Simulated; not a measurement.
# TiAg: relaxation of cell and atoms with RPBE

The system is TiAg.

```xyz
4
Lattice="2.9038 0.0000 0.0000 0.0000 2.9038 0.0000 0.0000 0.0000 8.1327" Properties=species:S:1:pos:R:3 pbc="T T T"
Ag    1.4519    0.0000    5.0972
Ag    0.0000    1.4519    3.0355
Ti    1.4519    0.0000    0.9476
Ti    0.0000    1.4519    7.1851
```

The cell comes from a database or a generator and needn't be the stable form of this composition.

```json
{"Program": "unnamed code", "Task": "relaxation of cell and atoms", "Functional": "RPBE", "Potentials or basis": "built-in PAW", "Cutoff": "420 eV (not typed: the program's choice for these potentials)", "k mesh": "9 × 9 × 4", "Occupations": "fermi-dirac, width 0.05 eV", "Spin": "no spin polarisation"}
```

```yaml
Relaxed_volume: 18.14 Å³/atom
Relaxed_cell: a = 2.943 Å, b = 2.943 Å, c = 8.373 Å, α = 90.00°, β = 90.00°, γ = 90.00°
Space_group_after_relaxing_to_0.05_Å: P4/nmm (No. 129)
Energy_gained_by_relaxing: 18.7 meV/atom
Ionic_steps: 6
Pressure_after_relaxing: 0.0 GPa
Largest_force_after_relaxing: 0.005 eV/Å
Band_gap_on_the_k_mesh: none (metal or under the smearing width)
```

Forces in eV/Å, atoms in the order of the input:
```
Ag   0.000  0.000  0.001
Ag   0.000  0.000 -0.001
Ti   0.000  0.000 -0.005
Ti   0.000  0.000  0.005
```

The path:
```
step  energy change (eV)  largest force (eV/Å)  volume (Å³)
   1              0.0000                0.1860        68.58
   2             -0.0022                0.3079        76.80
   3             -0.0722                0.0083        73.13
   4             -0.0731                0.0701        72.31
   5             -0.0737                0.0051        72.54
   6             -0.0747                0.0052        72.54
```

Final structure:
```
Ag Ti
1.0
     2.94343    0.00000    0.00000
     0.00000    2.94343    0.00000
     0.00000    0.00000    8.37293
Ag Ti
2 2
Direct
  0.50000 0.00000 0.63045
  0.00000 0.50000 0.36955
  0.50000 0.00000 0.11292
  0.00000 0.50000 0.88708
```

Levels at points of the mesh, in eV from the Fermi level:
| k point | band 28 | band 29 | band 30 | band 31 | band 32 | band 33 | band 34 | band 35 |
| --- | --- | --- | --- | --- | --- | --- | --- | --- |
| (0.00, 0.00, 0.00) | -3.61 | -3.55 | -1.49 | -1.11 | 0.18 | 1.07 | 1.07 | 1.36 |
| (0.00, 0.00, -0.50) | -3.55 | -2.37 | -1.48 | -0.96 | 0.17 | 0.49 | 1.10 | 1.10 |

Run time: 16 s on 2 threads of Arm Neoverse V2, on a shared host, peak memory 0.41 GiB.

Caveat: the plane-wave basis is chosen anew once the cell has moved, so the energies of steps on either side of that aren't comparable; the PAW data sets come from PBE, with cores solved anew for the run's functional, which leaves a small shift of forces and pressure.
